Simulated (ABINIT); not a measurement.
A run of ABINIT 10.8.3 (patched build) is set up as follows.

run.abi

```
# Datasets: ground state, then fixed potential
ndtset 2

# Pseudopotentials
pp_dirpath "./"
pseudos "W.GGA_PBE-JTH.xml, Te.GGA_PBE-JTH.xml"

# Structure
acell 3*1.0
rprim
     6.7303477444     0.0000000000     0.0000000000
    -3.3651738722     5.8286521231     0.0000000000
     0.0000000000     0.0000000000    28.0571902835
ntypat 2
znucl 74 52
natom 6
typat 1 1 2 2 2 2
xred
     0.6666666667     0.3333333333     0.7500000000
     0.3333333333     0.6666666667     0.2500000000
     0.3333333333     0.6666666667     0.6291849000
     0.6666666667     0.3333333333     0.3708151000
     0.6666666667     0.3333333333     0.1291849000
     0.3333333333     0.6666666667     0.8708151000

# Plane-wave basis
ecut 435.382180 eV
pawecutdg 32.0
pawxcdev 0

# Exchange and correlation
ixc -116133

# Bands and occupations
occopt 3
tsmear 0.05 eV

# SCF cycle
nstep 100

# Output
iomode 3
prtwf 0
prteig 0
prtebands 0
enunit 1
prtden1 1
prtvha1 1
prtvclmb1 1
prtpot1 1

# Dataset 1
kptopt1 1
ngkpt1 9 9 2
nshiftk1 1
shiftk1 0.0 0.0 0.0
nband1 32
tolvrs1 1.0e-9

# Dataset 2: bands along G-M-K-G-A-L-H-A
iscf2 -2
getden2 1
nband2 38
nbdbuf2 4
tolwfr2 1.0e-11
kptopt2 -7
ndivsm2 6
prteig2 1
kptbounds2
     0.0000000000     0.0000000000     0.0000000000
     0.5000000000     0.0000000000     0.0000000000
     0.3333333333     0.3333333333     0.0000000000
     0.0000000000     0.0000000000     0.0000000000
     0.0000000000     0.0000000000     0.5000000000
     0.5000000000     0.0000000000     0.5000000000
     0.3333333333     0.3333333333     0.5000000000
     0.0000000000     0.0000000000     0.5000000000
```

Potentials or basis: JTH PAW PBE v2.0.

Command:

```bash
$ abinit run.abi > log 2>&1
```

Q: What does it give for the band gap on the k mesh?

A: 0.94 eV, direct.

Q: What does it give for the pressure?

A: -1.7 GPa.

Levels at the corners of the path, in eV from the valence-band top:
| point | band 24 | band 25 | band 26 | band 27 | band 28 | band 29 |
| --- | --- | --- | --- | --- | --- | --- |
| Γ | -0.97 | -0.86 | -0.06 | 2.94 | 2.94 | 2.98 |
| M | -1.03 | -0.74 | -0.62 | 1.62 | 1.65 | 1.85 |
| K | -1.91 | -0.15 | 0.00 | 0.94 | 0.94 | 1.63 |
| Γ | -0.97 | -0.86 | -0.06 | 2.94 | 2.94 | 2.98 |
| A | -1.04 | -0.23 | -0.23 | 2.96 | 2.96 | 2.96 |
| L | -1.06 | -0.68 | -0.68 | 1.63 | 1.63 | 1.94 |
| H | -1.96 | -0.09 | -0.09 | 0.94 | 0.94 | 1.97 |
| A | -1.04 | -0.23 | -0.23 | 2.96 | 2.96 | 2.96 |

Caveat: the PAW data sets were made with another functional, which shifts forces and pressure a little; spin-orbit coupling is left out, which moves the levels of the heavy elements; this functional lacks dispersion, which binds the layers, so the pressure and a relaxed spacing across them are unreliable. Expect the measured gap to be larger: semilocal functionals such as PBEsol lack the derivative discontinuity.

Run time: the PBEsol band structure behind this (6 atoms in its input) took 6.9 min of wall time on one thread of Intel Xeon 6975P-C (Granite Rapids). The host was shared with other jobs.
